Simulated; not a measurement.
# Li2Si2O5: further runs on the relaxed cell, part 4 of 4

This session takes Li2Si2O5 and sets out to measure the bulk modulus from energies at several volumes.

DFT PBE, scalar-relativistic, plane waves, PAW. The steps go on from the part before.

### 8 The cell scaled to 0.88 of its volume

Input file input.yaml:

```yaml
crystal:
  lattice:
    - [2.7952048977, -7.1621300428, 0.0]
    - [2.7952048977, 7.1621300428, 0.0]
    - [0.0, 0.0, 4.6185919266]
  atoms:
    - { symbol: Li, position: [0.905199104, 0.7911280777, 0.5075869719] }
    - { symbol: Li, position: [0.094800896, 0.2088719223, 0.5075869719] }
    - { symbol: Li, position: [0.2088719223, 0.094800896, 0.0075869719] }
    - { symbol: Li, position: [0.7911280777, 0.905199104, 0.0075869719] }
    - { symbol: Si, position: [0.4913521005, 0.1956455538, 0.5051773901] }
    - { symbol: Si, position: [0.5086478995, 0.8043544462, 0.5051773901] }
    - { symbol: Si, position: [0.8043544462, 0.5086478995, 0.0051773901] }
    - { symbol: Si, position: [0.1956455538, 0.4913521005, 0.0051773901] }
    - { symbol: O, position: [0.2388504107, 0.1006546846, 0.6071414689] }
    - { symbol: O, position: [0.7611495893, 0.8993453154, 0.6071414689] }
    - { symbol: O, position: [0.8993453154, 0.7611495893, 0.1071414689] }
    - { symbol: O, position: [0.1006546846, 0.2388504107, 0.1071414689] }
    - { symbol: O, position: [0.7468419131, 0.468753734, 0.6574630503] }
    - { symbol: O, position: [0.2531580869, 0.531246266, 0.6574630503] }
    - { symbol: O, position: [0.531246266, 0.2531580869, 0.1574630503] }
    - { symbol: O, position: [0.468753734, 0.7468419131, 0.1574630503] }
    - { symbol: O, position: [0.5, 0.0, 0.5831022377] }
    - { symbol: O, position: [0.0, 0.5, 0.0831022377] }
basis:
  ecutwfc: 420
kpoints:
  mp_grid: { grid: [4, 4, 6] }
hamiltonian:
  xc: pbe
scf:
  occupations: { method: gaussian, width: 0.02 }
output:
  forces: true
  stress: true
  eigenvalues: true
relax:
  adjacent_minimum: "off"
  f_tol: 0.01
  max_steps: 30
  cell: { stress_tol: 0.1, fix: [volume] }
```

Command:

```sh
dft run input.yaml --threads 8 --pin off --max-ram 22528MiB --backend cpu --events-out ev --progress --plain --runs-dir out
```

Output:

```text
Warning: RAYON_NUM_THREADS=8 ignored (pool sized by the plan → 8); use --threads N
Engine: dft, aarch64-unknown-linux-gnu
Pseudopotentials: kind: paw
Pseudopotential: Li, paw, valence charge 3, recommended cutoff 420 eV (normal), Li.paw
Pseudopotential: Si, paw, valence charge 4, recommended cutoff 420 eV (normal), Si.paw
Pseudopotential: O, paw, valence charge 6, recommended cutoff 420 eV (normal), O.paw
Functional definition: PBE
  parameter kappa = 0.804
  parameter beta = 0.06672455060314922
  exchange = pbe_x(kappa = kappa, mu = beta*pi^2/3)
  correlation = pbe_c(beta = beta)
Crystal: 18 atoms, lattice volume = 184.925 Å³
Basis set: ecut = 420 eV, 3577 PW (Γ), exchange–correlation on 108×108×64 points (8 copies of the dense FFT grid, shifted against one another)
Bands: 62, of which v1, the nominal top of the filled ones, is band 44 counted from 1 (43 counted from 0)
Symmetry: 4 space group operations
Space group: Ccc2 (ITA 37), of the structure as read, at distance tolerance 5.7e-5 Å
k-points: 28 of 96 (time reversal used)
Non-local potential: Li, projectors of the file, l = 0: 3, l = 1: 2, l = 2: 1
Non-local potential: Si, projectors of the file, l = 0: 2, l = 1: 2, l = 2: 2
Non-local potential: O, projectors of the file, l = 0: 2, l = 1: 2, l = 2: 1
PAW form: soft (Blöchl's): semilocal exchange-correlation on the pseudo side does not see the compensation charge
PAW one-centre angular grid: Li, 110 points (default); XC on 64 Gauss nodes
PAW one-centre angular grid: Si, 110 points (default); XC on 64 Gauss nodes
PAW one-centre angular grid: O, 110 points (default); XC on 64 Gauss nodes
Initial density: superposition of atomic densities (neutral atoms: chi_scale 0, normalization atom), corrected by the library's trained network
Initial wavefunctions: pseudopotential atomic-orbital guess
Functional: x = pbe(κ = 0.804, μ = 0.2195149727645171), c = pbe(β = 0.06672455060314922)
SCF iter   1: F=—  HF=-9057.958008 eV  |F-HF|=—  |Δ(HF+E_count)|=         —  Δρ=1.94e-3  dr2=5.67e-3  ethr=1.77e-3  ⟨swp⟩=6.4  Hψ=8186  notcnv=0  defer=102
preconditioner: auto → Resta (q_TF=auto, 2.411 Å⁻¹)  ε∞=3.0  [insulator: Δε(μ)=5.754 eV  Ē_g=17.079 eV  σ=0.020 eV  W_gap=1.00  n_scr=40 (ndim 8)  ℏωp=24.4 eV  f_vac=0.088  D(μ)=0.00/eV (n_scr^D=0)  ε∞_Penn≈3.0]
SCF iter   2: F=—  HF=-9057.960137 eV  |F-HF|=—  |Δ(HF+E_count)|=   2.13e-3  Δρ=1.04e-3  dr2=9.71e-4  ethr=6.44e-6  ⟨swp⟩=2.2  Hψ=3167  notcnv=0  defer=357
SCF iter   3: F=—  HF=-9057.960578 eV  |F-HF|=—  |Δ(HF+E_count)|=   4.41e-4  Δρ=4.67e-4  dr2=2.62e-4  ethr=1.10e-6  ⟨swp⟩=2.2  Hψ=2245  notcnv=0  defer=357
SCF iter   4: F=—  HF=-9057.960810 eV  |F-HF|=—  |Δ(HF+E_count)|=   2.32e-4  Δρ=9.21e-5  dr2=1.53e-5  ethr=2.98e-7  ⟨swp⟩=2.0  Hψ=2219  notcnv=0  defer=357
SCF iter   5: F=—  HF=-9057.961227 eV  |F-HF|=—  |Δ(HF+E_count)|=   4.17e-4  Δρ=4.46e-5  dr2=2.98e-6  ethr=1.74e-8  ⟨swp⟩=2.0  Hψ=2611  notcnv=0  defer=357
SCF iter   6: F=—  HF=-9057.961228 eV  |F-HF|=—  |Δ(HF+E_count)|=   1.37e-6  Δρ=2.58e-5  dr2=9.23e-7  ethr=3.38e-9  ⟨swp⟩=2.0  Hψ=2495  notcnv=0  defer=357
SCF iter   7: F=-9057.961228 eV  HF=-9057.961228 eV  |F-HF|=3.32e-8  |Δ(HF+E_count)|=   5.48e-8  Δρ=4.17e-6  dr2=3.05e-8  ethr=1.14e-10  ⟨swp⟩=11.5  Hψ=9978  notcnv=0
SCF 1 converged in 7 iterations: F = -9057.961228 eV  dr2 = 3.05e-8
relax step   1: F+E_penalty+E_count = -9057.96122818 eV  Δ(F+E_penalty+E_count) = +0.000e0 eV  max|allowed force component| = 4.573e-1 eV/Å  Δτ_max = 0.0000 Å  P = +15.188 GPa  Ω = 184.925 Å³  fix = [volume]  reactions: volume +15.188 GPa  (7 SCF iters, dr2 threshold 1.00e-7 eV, accepted)
Basis set: ecut = 420 eV, 3585 PW (Γ), exchange–correlation on 108×108×64 points (8 copies of the dense FFT grid, shifted against one another)
Initial density: handed on by an earlier stage of this run
Initial wavefunctions: those handed on with the density
iter 1 solved again at ethr=5.05e-6 eV; its pass at ethr=3.10e-3 eV (dr2=4.45e-3 eV) is discarded
SCF iter   1: F=—  HF=-9057.993019 eV  |F-HF|=—  |Δ(HF+E_count)|=         —  Δρ=1.69e-3  dr2=4.67e-3  ethr=5.05e-6  ⟨swp⟩=4.0  Hψ=6969  notcnv=0
preconditioner: auto → Resta (q_TF=auto, 2.411 Å⁻¹)  ε∞=3.1  [insulator: Δε(μ)=5.752 eV  Ē_g=17.034 eV  σ=0.020 eV  W_gap=1.00  n_scr=40 (ndim 8)  ℏωp=24.4 eV  f_vac=0.088  D(μ)=0.00/eV (n_scr^D=0)  ε∞_Penn≈3.1]
SCF iter   2: F=—  HF=-9057.991542 eV  |F-HF|=—  |Δ(HF+E_count)|=   1.48e-3  Δρ=7.05e-4  dr2=8.92e-4  ethr=5.05e-6  ⟨swp⟩=2.5  Hψ=2710  notcnv=0
SCF iter   3: F=—  HF=-9057.991676 eV  |F-HF|=—  |Δ(HF+E_count)|=   1.34e-4  Δρ=2.18e-4  dr2=6.37e-5  ethr=1.01e-6  ⟨swp⟩=2.0  Hψ=2575  notcnv=0
SCF iter   4: F=—  HF=-9057.991664 eV  |F-HF|=—  |Δ(HF+E_count)|=   1.20e-5  Δρ=6.08e-5  dr2=5.94e-6  ethr=7.23e-8  ⟨swp⟩=2.0  Hψ=2761  notcnv=0
SCF iter   5: F=-9057.991665 eV  HF=-9057.991665 eV  |F-HF|=5.08e-7  |Δ(HF+E_count)|=   1.38e-6  Δρ=2.66e-5  dr2=9.86e-7  ethr=2.05e-9  ⟨swp⟩=8.5  Hψ=8430  notcnv=0
SCF 2 converged in 5 iterations: F = -9057.991665 eV  dr2 = 9.86e-7
relax step   2: F+E_penalty+E_count = -9057.99166477 eV  Δ(F+E_penalty+E_count) = -3.044e-2 eV  max|allowed force component| = 2.538e-1 eV/Å  Δτ_max = 0.0098 Å  P = +14.191 GPa  Ω = 184.925 Å³  energy of the carried Pulay correction = -1.201e-16 eV  fix = [volume]  reactions: volume +14.191 GPa  (5 SCF iters, dr2 threshold 1.80e-6 eV, accepted)
Basis set: ecut = 420 eV, 3579 PW (Γ), exchange–correlation on 108×108×64 points (8 copies of the dense FFT grid, shifted against one another)
iter 1 solved again at ethr=1.60e-5 eV; its pass at ethr=3.10e-3 eV (dr2=1.41e-2 eV) is discarded
SCF iter   1: F=—  HF=-9058.018966 eV  |F-HF|=—  |Δ(HF+E_count)|=         —  Δρ=3.12e-3  dr2=1.48e-2  ethr=1.60e-5  ⟨swp⟩=4.8  Hψ=7467  notcnv=0
preconditioner: auto → Resta (q_TF=auto, 2.411 Å⁻¹)  ε∞=3.1  [insulator: Δε(μ)=5.713 eV  Ē_g=16.951 eV  σ=0.020 eV  W_gap=1.00  n_scr=40 (ndim 8)  ℏωp=24.4 eV  f_vac=0.087  D(μ)=0.00/eV (n_scr^D=0)  ε∞_Penn≈3.1]
SCF iter   2: F=—  HF=-9058.014289 eV  |F-HF|=—  |Δ(HF+E_count)|=   4.68e-3  Δρ=1.32e-3  dr2=2.97e-3  ethr=1.60e-5  ⟨swp⟩=2.5  Hψ=2954  notcnv=0  defer=12
SCF iter   3: F=—  HF=-9058.013348 eV  |F-HF|=—  |Δ(HF+E_count)|=   9.41e-4  Δρ=4.29e-4  dr2=2.36e-4  ethr=3.37e-6  ⟨swp⟩=2.2  Hψ=2537  notcnv=0  defer=12
SCF iter   4: F=—  HF=-9058.013720 eV  |F-HF|=—  |Δ(HF+E_count)|=   3.73e-4  Δρ=1.18e-4  dr2=2.37e-5  ethr=2.69e-7  ⟨swp⟩=2.0  Hψ=2709  notcnv=0  defer=12
SCF iter   5: F=—  HF=-9058.013726 eV  |F-HF|=—  |Δ(HF+E_count)|=   5.09e-6  Δρ=6.25e-5  dr2=5.43e-6  ethr=2.69e-8  ⟨swp⟩=2.2  Hψ=2450  notcnv=0  defer=12
SCF iter   6: F=-9058.013725 eV  HF=-9058.013725 eV  |F-HF|=3.18e-7  |Δ(HF+E_count)|=   6.77e-7  Δρ=1.42e-5  dr2=3.22e-7  ethr=2.05e-9  ⟨swp⟩=8.6  Hψ=8199  notcnv=0
SCF 3 converged in 6 iterations: F = -9058.013725 eV  dr2 = 3.22e-7
relax step   3: F+E_penalty+E_count = -9058.01372521 eV  Δ(F+E_penalty+E_count) = -2.206e-2 eV  max|allowed force component| = 8.624e-2 eV/Å  Δτ_max = 0.0220 Å  P = +12.490 GPa  Ω = 184.925 Å³  energy of the carried Pulay correction = -3.602e-16 eV  fix = [volume]  reactions: volume +12.490 GPa  (6 SCF iters, dr2 threshold 1.80e-6 eV, accepted)
[... 10 lines left out ...]
relax step   4: F+E_penalty+E_count = -9058.01830056 eV  Δ(F+E_penalty+E_count) = -4.575e-3 eV  max|allowed force component| = 6.270e-2 eV/Å  Δτ_max = 0.0297 Å  P = +12.178 GPa  Ω = 184.925 Å³  energy of the carried Pulay correction = -1.201e-16 eV  fix = [volume]  reactions: volume +12.178 GPa  (6 SCF iters, dr2 threshold 4.65e-7 eV, accepted)
[... 9 lines left out ...]
relax step   5: F+E_penalty+E_count = -9058.01918630 eV  Δ(F+E_penalty+E_count) = -8.857e-4 eV  max|allowed force component| = 9.422e-2 eV/Å  Δτ_max = 0.0164 Å  P = +12.068 GPa  Ω = 184.925 Å³  fix = [volume]  reactions: volume +12.068 GPa  (6 SCF iters, dr2 threshold 2.46e-7 eV, accepted)
[... 8 lines left out ...]
relax step   6: F+E_penalty+E_count = -9058.02003328 eV  Δ(F+E_penalty+E_count) = -8.470e-4 eV  max|allowed force component| = 9.308e-3 eV/Å  Δτ_max = 0.0041 Å  P = +12.090 GPa  Ω = 184.925 Å³  energy of the carried Pulay correction = -1.201e-16 eV  fix = [volume]  reactions: volume +12.090 GPa  (5 SCF iters, dr2 threshold 5.55e-7 eV, accepted)
Initial wavefunctions: pseudopotential atomic-orbital guess (no wavefunctions were taken with the density)
iter 1 solved again at ethr=4.15e-7 eV; its pass at ethr=3.10e-3 eV (dr2=3.65e-4 eV) is discarded
SCF iter   1: F=—  HF=-9058.019978 eV  |F-HF|=—  |Δ(HF+E_count)|=         —  Δρ=9.06e-5  dr2=1.16e-6  ethr=4.15e-7  ⟨swp⟩=4.9  Hψ=12920  notcnv=0
preconditioner: auto → Resta (q_TF=auto, 2.411 Å⁻¹)  ε∞=3.1  [insulator: Δε(μ)=5.690 eV  Ē_g=16.946 eV  σ=0.020 eV  W_gap=1.00  n_scr=40 (ndim 8)  ℏωp=24.4 eV  f_vac=0.083  D(μ)=0.00/eV (n_scr^D=0)  ε∞_Penn≈3.1]
SCF iter   2: F=—  HF=-9058.020374 eV  |F-HF|=—  |Δ(HF+E_count)|=   3.96e-4  Δρ=4.65e-5  dr2=3.14e-7  ethr=1.32e-9  ⟨swp⟩=2.3  Hψ=2982  notcnv=0
SCF iter   3: F=—  HF=-9058.020422 eV  |F-HF|=—  |Δ(HF+E_count)|=   4.77e-5  Δρ=9.45e-6  dr2=6.94e-8  ethr=3.57e-10  ⟨swp⟩=2.0  Hψ=2846  notcnv=0
SCF iter   4: F=—  HF=-9058.020422 eV  |F-HF|=—  |Δ(HF+E_count)|=   7.24e-7  Δρ=1.50e-6  dr2=1.76e-9  ethr=7.88e-11  ⟨swp⟩=2.0  Hψ=2567  notcnv=0
SCF iter   5: F=-9058.020422 eV  HF=-9058.020422 eV  |F-HF|=1.31e-9  |Δ(HF+E_count)|=   1.26e-9  Δρ=7.54e-7  dr2=5.32e-10  ethr=1.00e-12  ⟨swp⟩=5.4  Hψ=6082  notcnv=0
SCF 7 converged in 5 iterations: F = -9058.020422 eV  dr2 = 5.32e-10
relax step   7: F+E_penalty+E_count = -9058.02042232 eV  Δ(F+E_penalty+E_count) = -3.890e-4 eV  max|allowed force component| = 8.984e-3 eV/Å  Δτ_max = 0.0000 Å  P = +12.093 GPa  Ω = 184.925 Å³  fix = [volume]  reactions: volume +12.093 GPa  stress off target by 6.24e-2 GPa on what of the cell is left free  SCF on the basis re-selected at this cell (its energy is not comparable with the rows above)  (5 SCF iters)
basis re-selected at this cell: Δ(F+E_penalty+E_count) = -3.890e-4 eV, ΔP = +0.003 GPa vs the last step (what re-selecting the basis moved, of the pressure what is left beyond the Pulay correction that the steps carried, after the strain that the cell walked since its last selection, with what the two solves' SCF thresholds leave and, on support functions, any second-order correction that the steps lacked; it is no measure of the basis error at this ecutwfc). This SCF's stress stands 6.24e-2 GPa from its target on what of the cell is left free (relax.cell.stress_tol is 1.00e-1 GPa) and its largest allowed force component is 8.98e-3 eV/Å (relax.f_tol is 1.00e-2 eV/Å): within both
SCF converged after 5 iterations
Free energy (F): -9058.020422 eV
Harris-Foulkes:  -9058.020422 eV  (|F-HF|=1.31e-9)
Internal energy: -9058.020422 eV  (E = F + TS)
E sigma→0 (E₀):  -9058.020422 eV
Fermi energy:    6.416741 eV
--- Per-component energies (eV) ---
  E_band       = -545.216485
  E_kinetic    = 2071.267654
  E_local      = -4915.598782  (includes V_loc(G=0)·N_el)
  E_nonlocal   = 448.358865
  E_hartree    = 1743.419534
  E_xc         = -1018.407332
  E_vxc        = -1206.236414  (∫ρ·V_xc dr)
  E_paw        = -3726.664866  (= ΣΔE_a)
  E_vpaw       = -429.872652  (= ΣTr[D̂ρ^β])
  E_aug_tail   = 0.025614  (compensation charges beyond the density's cutoff)
  E_ewald      = -3660.421111
  E_smearing   = -0.000000  (= −TS)
  E_closure    = -0.000000  (closes the sum)
  Σ components = -9058.020422   (vs F -9058.020422, Δ=0.00e0)
--- Forces (eV/Å), atoms counted from 1 ---
  atom   1  Li    -0.00157181    -0.00468345    -0.00652588
  atom   2  Li     0.00157181     0.00468345    -0.00652588
  atom   3  Li     0.00157181    -0.00468345    -0.00652588
  atom   4  Li    -0.00157181     0.00468345    -0.00652588
  atom   5  Si    -0.00898432     0.00673581    -0.00185884
  atom   6  Si     0.00898432    -0.00673581    -0.00185884
  atom   7  Si     0.00898432     0.00673581    -0.00185884
  atom   8  Si    -0.00898432    -0.00673581    -0.00185884
  atom   9  O     -0.00007747    -0.00215018     0.00233598
  atom  10  O      0.00007747     0.00215018     0.00233598
  atom  11  O      0.00007747    -0.00215018     0.00233598
  atom  12  O     -0.00007747     0.00215018     0.00233598
  atom  13  O      0.00431440    -0.00346492     0.00454301
  atom  14  O     -0.00431440     0.00346492     0.00454301
  atom  15  O     -0.00431440    -0.00346492     0.00454301
  atom  16  O      0.00431440     0.00346492     0.00454301
  atom  17  O     -0.00000000    -0.00000000     0.00295498
  atom  18  O     -0.00000000     0.00000000     0.00295498
  max |Σ_I F_I| component: 1.13e-4 eV/Å
--- Stress (GPa, compression-positive) ---
       12.120830       0.000000       0.000000
        0.000000      12.127095      -0.000000
        0.000000      -0.000000      12.030386
  P = ⅓ Tr σ = 12.0928 GPa (120.928 kbar)
--- Band table (eV; the first three rows and the last of 28) ---
  k-point 0: bands = ["-37.8324", "-37.7911", "-37.7598", "-37.7580", "-16.1732", "-15.6815", "-14.7541", "-14.3187", "-14.2850", "-14.1624", "-12.8414", "-12.8316", "-12.6812", "-12.6487", "-4.7514", "-3.9830", "-3.5163", "-2.4627", "-2.1400", "-2.0290", "-0.8777", "-0.6326", "-0.1816", "-0.0159", "0.1914", "0.6158", "0.6843", "0.7803", "0.8009", "0.9318", "1.6121", "1.7088", "1.8157", "2.0229", "2.2686", "2.3839", "2.4382", "2.6377", "2.6649", "2.7491", "3.1474", "3.2341", "3.2858", "3.4877", "9.2615", "12.0552", "12.7620", "12.8148", "12.9251", "13.4532", "13.6626", "13.7576", "13.9312", "14.1109", "14.2890", "14.3467", "14.8064", "15.2015", "15.6596", "15.9253", "16.2810", "16.4273"]
  k-point 1: bands = ["-37.8296", "-37.7938", "-37.7597", "-37.7581", "-16.0905", "-15.6005", "-14.8588", "-14.3930", "-14.3137", "-14.1713", "-12.8334", "-12.8273", "-12.6987", "-12.6641", "-4.7014", "-3.8100", "-3.6452", "-2.2972", "-2.2833", "-1.9742", "-0.8606", "-0.5023", "-0.1628", "-0.0730", "0.1522", "0.5238", "0.7077", "0.7111", "0.9070", "0.9090", "1.6781", "1.7299", "1.7437", "1.9669", "2.2172", "2.3585", "2.4980", "2.6512", "2.6692", "2.7288", "3.1245", "3.2057", "3.3159", "3.5077", "9.6123", "11.9809", "12.5667", "12.8175", "12.8586", "13.2717", "13.5720", "13.5809", "13.8111", "13.9706", "14.3013", "14.7571", "14.8559", "15.0818", "15.6445", "16.0637", "16.0834", "16.4226"]
  k-point 2: bands = ["-37.8220", "-37.8013", "-37.7593", "-37.7583", "-15.8565", "-15.3713", "-15.1452", "-14.6766", "-14.2856", "-14.1983", "-12.8119", "-12.8054", "-12.7392", "-12.7052", "-4.5440", "-3.9480", "-3.4053", "-2.6207", "-1.9192", "-1.8443", "-0.6965", "-0.2661", "-0.1152", "-0.0880", "0.1006", "0.3319", "0.5676", "0.6714", "0.7658", "0.8408", "1.5680", "1.7489", "1.7994", "1.9698", "2.1455", "2.2647", "2.5318", "2.6497", "2.6732", "2.7123", "3.1585", "3.2151", "3.4813", "3.5504", "10.4673", "12.0499", "12.2666", "12.5978", "12.6998", "12.7611", "13.1234", "13.3346", "13.4389", "13.6431", "14.6486", "14.6735", "15.0532", "15.4617", "15.9165", "15.9244", "16.2497", "16.2624"]
  k-point 27: bands = ["-37.8116", "-37.8116", "-37.7588", "-37.7588", "-15.5053", "-15.5053", "-15.0519", "-15.0519", "-14.2381", "-14.2381", "-12.8626", "-12.8626", "-12.6701", "-12.6701", "-4.3514", "-4.3514", "-2.8949", "-2.8949", "-1.7820", "-1.7820", "-0.2517", "-0.2517", "-0.1961", "-0.1961", "0.2582", "0.2582", "0.3993", "0.3993", "1.0833", "1.0833", "1.3147", "1.3147", "1.7933", "1.7933", "2.1672", "2.1672", "2.5266", "2.5266", "2.7929", "2.7929", "3.3728", "3.3728", "3.4844", "3.4844", "11.7320", "11.7320", "11.9951", "11.9951", "12.8819", "12.8819", "13.0907", "13.0907", "13.3356", "13.3356", "14.4960", "14.4960", "15.2715", "15.2715", "15.3656", "15.3656", "16.6907", "16.6907"]
--- Relaxed structure (6 steps of the walk, 6 accepted, 1 SCFs on fresh bases) ---
  F+E_penalty+E_count = -9058.02042232 eV   max|allowed force component| = 8.984e-3 eV/Å   (the final SCF, on the basis selected at the relaxed cell)
  cell:  # Å, volume = 184.9249 Å³
    - [2.780462902584577, -7.212803749635064, 1.0957375006110061e-18]
    - [2.780462902584577, 7.212803749635064, 1.0957375006109965e-18]
    - [1.8105164233788445e-18, -3.0558195468491476e-33, 4.610459613703194]
  atoms:
    - { symbol: Li, position: [0.9044920916980482, 0.7913998489783359, 0.5091997705711092] }
    - { symbol: Li, position: [0.09550790830195183, 0.20860015102166424, 0.5091997705711092] }
    - { symbol: Li, position: [0.20860015102166424, 0.09550790830195183, 0.009199770571109272] }
    - { symbol: Li, position: [0.7913998489783359, 0.9044920916980482, 0.009199770571109272] }
    - { symbol: Si, position: [0.4915961278805424, 0.19496567135238874, 0.5041283784665712] }
    - { symbol: Si, position: [0.5084038721194576, 0.8050343286476113, 0.5041283784665712] }
    - { symbol: Si, position: [0.8050343286476113, 0.5084038721194576, 0.004128378466571205] }
    - { symbol: Si, position: [0.19496567135238874, 0.4915961278805424, 0.004128378466571205] }
    - { symbol: O, position: [0.2396789185797596, 0.1031092295545409, 0.6083175267808477] }
    - { symbol: O, position: [0.7603210814202407, 0.8968907704454593, 0.6083175267808477] }
    - { symbol: O, position: [0.8968907704454593, 0.7603210814202407, 0.10831752678084772] }
    - { symbol: O, position: [0.1031092295545409, 0.2396789185797596, 0.10831752678084772] }
    - { symbol: O, position: [0.754581809547813, 0.47321122539944294, 0.6515308881917555] }
    - { symbol: O, position: [0.24541819045218716, 0.526788774600557, 0.6515308881917555] }
    - { symbol: O, position: [0.526788774600557, 0.24541819045218716, 0.15153088819175564] }
    - { symbol: O, position: [0.47321122539944294, 0.754581809547813, 0.15153088819175564] }
    - { symbol: O, position: [0.5, 2.7563000362221047e-17, 0.5914868720794324] }
    - { symbol: O, position: [2.7725789481048697e-17, 0.5, 0.09148687207943226] }
```

Run time: 34 s. Hardware: 8 threads of Arm Neoverse V1, shared host; peak memory 0.91 GiB.

Step by step:

```
step  E - E(step 1) (eV/cell)  largest force component (eV/Å)  pressure (GPa)  volume (Å³)
   1                   0.0000                          0.4573           15.19       184.92
   2                  -0.0304                          0.2538           14.19       184.92
   3                  -0.0525                          0.0862           12.49       184.92
   4                  -0.0571                          0.0627           12.18       184.92
   5                  -0.0580                          0.0942           12.07       184.92
   6                  -0.0588                          0.0093           12.09       184.92
   7                  -0.0592                          0.0090           12.09       184.92
```

Step 1 is the start. Step 7 repeats the geometry before it on a plane-wave basis chosen anew for that cell, so its energy need not be comparable with the rows above.

Lengths and angles in the start's conventional setting:

|  | before | after | change |
| --- | --- | --- | --- |
| a (Å) | 5.590 | 5.561 | -0.5 % |
| b (Å) | 14.324 | 14.426 | +0.7 % |
| c (Å) | 4.619 | 4.610 | -0.2 % |
| volume (Å³/atom) | 10.27 | 10.27 | 0.0 % |
| shortest distance (Å) | 1.561 | 1.574 | +0.8 % |
| space group (0.01 Å) | Ccc2 | Ccc2 | same |

The run keeps the 4 symmetry operations of the start, so it could not have lowered the symmetry.

### 9 Equation of state

| volume (Å³/atom) | energy above the lowest point (meV/atom) | pressure (GPa) | gap on the mesh (eV) |
| --- | --- | --- | --- |
| 10.274 | 48.3 | 12.09 | 5.69 |
| 10.624 | 25.9 | 8.49 | 5.58 |
| 10.974 | 11.0 | 5.26 | 5.45 |
| 11.324 | 2.6 | 2.43 | 5.33 |
| 11.675 | 0.0 | 0.01 | 5.21 |
| 12.025 | 2.3 | -2.05 | 5.10 |
| 12.375 | 8.7 | -3.78 | 4.99 |
| 12.842 | 22.5 | -5.60 | 4.87 |

### 10 Results

The summary covers parts 1 to 4.

```
                     quantity          value
equilibrium volume of the fit  11.68 Å³/atom
                 bulk modulus         73 GPa
      its pressure derivative            4.1
```

The fit puts the minimum at 11.68 Å³/atom with B = 73 GPa and B' = 4.1. The gap on the mesh goes from 5.69 eV at the smallest volume to 4.87 eV at the largest.
